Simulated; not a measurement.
Input of a run:

Contents of input.yaml:

```yaml
crystal:
  lattice:
    - [1.50659145, 0.8698309792, 5.3990454898]
    - [-1.50659145, 0.8698309792, 5.3990454898]
    - [0.0, -1.7396619584, 5.3990454898]
  atoms:
    - { symbol: Ti, position: [0.5, 0.5, 0.5] }
    - { symbol: Na, position: [0.0, 0.0, 0.0] }
    - { symbol: O, position: [0.23619639, 0.23619639, 0.23619639] }
    - { symbol: O, position: [0.76380361, 0.76380361, 0.76380361] }
kpoints:
  mp_grid: { grid: [10, 10, 10] }
scf:
  occupations: { method: fermi_dirac, width: 0.05 }
hamiltonian:
  xc: pbesol
  pseudopotentials: { kind: all_electron, lapw: { basis_error: 0.002 } }
output:
  forces: true
  stress: true
relax:
  f_tol: 0.02
  max_steps: 60
  cell: { p_target: 30 }
```

Potentials or basis: all-electron LAPW, scalar-relativistic.

The run is started by

```console
$ dft run input.yaml --threads 2 --pin off --max-ram 8192MiB --backend cpu --events-out ev --progress --plain --runs-dir out
```

Question: Estimate the relaxed volume.

Answer: 8.84 Å³/atom.

Question: Estimate the relaxed cell.

Answer: a = 5.402 Å, b = 5.402 Å, c = 5.402 Å, α = 30.21°, β = 30.21°, γ = 30.21°.

Question: What does it give for the space group after relaxing (to 0.05 Å)?

Answer: R-3m (No. 166).

Step by step:
| step | energy change (eV) | largest force (eV/Å) | volume (Å³) |
| --- | --- | --- | --- |
| 1 | 0.0000 | 0.0334 | 42.45 |
| 2 | 0.1510 | 0.1881 | 37.47 |
| 3 | 0.5745 | 0.0578 | 34.76 |
| 4 | 0.4407 | 0.0119 | 35.42 |
| 5 | 0.4516 | 0.0230 | 35.36 |
| 6 | 0.4510 | 0.0007 | 35.37 |
| 7 | 0.4509 | 0.0010 | 35.37 |

Caveat: the volume moved by over 15 %.

The PBEsol cell relaxation behind this (4 atoms in its input) needed 2.6 min of wall time on 2 threads of AMD EPYC (Zen 3), with a peak memory of 0.78 GiB. The host was shared with other jobs. The program was a development build.
